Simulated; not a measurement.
**Sc2SO2 (P6_3/mmc), zone-centre modes**

These are results of DFT PBEsol, scalar-relativistic, plane waves, PAW, not measurements. Settings: plane waves to 420 eV, k-mesh 12×12×4 (Γ-centred), Gaussian smearing 0.05 eV. No spin polarisation.

The undisturbed cell (relaxed at this level; it needn't be the usual structure):

```yaml
crystal:
  lattice:
    - [3.50376, 0.00000, 0.00000]
    - [-1.75188, 3.03435, 0.00000]
    - [0.00000, 0.00000, 12.44078]
  atoms:
    - { symbol: Sc, position: [0.33333, 0.66667, 0.89313] }
    - { symbol: Sc, position: [0.66667, 0.33333, 0.39313] }
    - { symbol: Sc, position: [0.33333, 0.66667, 0.60687] }
    - { symbol: Sc, position: [0.66667, 0.33333, 0.10687] }
    - { symbol: S, position: [0.00000, 0.00000, 0.25000] }
    - { symbol: S, position: [0.00000, 0.00000, 0.75000] }
    - { symbol: O, position: [0.33333, 0.66667, 0.06559] }
    - { symbol: O, position: [0.66667, 0.33333, 0.56559] }
    - { symbol: O, position: [0.33333, 0.66667, 0.43441] }
    - { symbol: O, position: [0.66667, 0.33333, 0.93441] }
```

Harmonic modes by finite displacements of 0.02 Å, without the LO–TO term.

At this geometry, is the structure stable against these modes?

Yes: no mode is imaginary beyond 10 cm⁻¹, and only the three translations lie near zero.

List the wavenumbers in cm⁻¹.

0, 0, 0, 101, 101, 146, 146, 190, 190, 194, 221, 239, 239, 249, 249, 281, 342, 403, 422, 422, 422, 422, 448, 480, 480, 480, 480, 502, 505, 606.

Cost: 1 run of about 11 core-minutes, on Arm Neoverse V1 (shared hosts).